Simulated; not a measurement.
## Field gradients of SrPd3O4 from run to run

Cell of run 1: a Materials Project structure (computed, not necessarily an observed phase), taken as it stands.

```cif
data_SrPd3O4
_symmetry_space_group_name_H-M 'Pm-3n'
_symmetry_Int_Tables_number 223
_cell_length_a 5.8497
_cell_length_b 5.8497
_cell_length_c 5.8497
_cell_angle_alpha 90.000
_cell_angle_beta 90.000
_cell_angle_gamma 90.000
loop_
_atom_site_label
_atom_site_type_symbol
_atom_site_symmetry_multiplicity
_atom_site_Wyckoff_symbol
_atom_site_fract_x
_atom_site_fract_y
_atom_site_fract_z
Sr Sr 2 a 0.5000 0.5000 0.5000
Pd Pd 6 c 0.7500 0.0000 0.5000
O O 8 e 0.7500 0.2500 0.2500
```

One atom of each set is listed.

All runs are DFT with the program (plane waves and PAW, scalar-relativistic unless spin–orbit coupling is named, Γ-centred meshes, Fermi–Dirac smearing where given) in this cell.

Run 1: PBE, gradients read without the response of the cores, atoms as given; 420 eV, 6×6×6 k-points, smearing 0.05 eV.
Run 2: r2SCAN, gradients read without the response of the cores, atoms as given; 500 eV, 6×6×6 k-points, smearing 0.05 eV.
Run 3: PBE with spin–orbit coupling, gradients read without the response of the cores, atoms as given; 420 eV, 6×6×6 k-points, smearing 0.05 eV.

```csv
run,Pd V_zz (η),O V_zz (η)
1,-7.07 (0.00),-14.49 (0.00)
2,-8.11 (0.00),-14.78 (0.00)
3,?,?
```

V_zz in 10²¹ V/m²; 2 of the 3 sets of like atoms are followed.

Problem. Estimate the row of run 3.

Solution. Pd: -7.09 (0.00); O: -14.43 (0.00). It lies nearest to run 1, from whose tensors on these sites it differs by 0.06 at most (largest principal value of the difference, on O). Taken one at a time, the functional (r2SCAN with its higher cutoff) moves the tensors on these sites by up to 1.04 (largest principal value of the change, on Pd), spin–orbit coupling by 0.06 (O).

Semilocal functionals make gaps too small and can close them, so the real compound need not be a metal. In runs 1, 2, 3 there is no gap above 0.1 eV, so the gradients can move by 10 % or more with the k-mesh.

Timing: 3 timed runs behind this (inputs of 16 atoms) took 26 s to 3.4 min of wall time each, on one thread of Intel Xeon Platinum 8375C (Ice Lake). Launch command: `dft run input.yaml --threads 1 --pin off --max-ram 3072MiB --backend cpu --events-out ev --progress --plain --runs-dir out`. The hosts were shared, and the program was a development build.
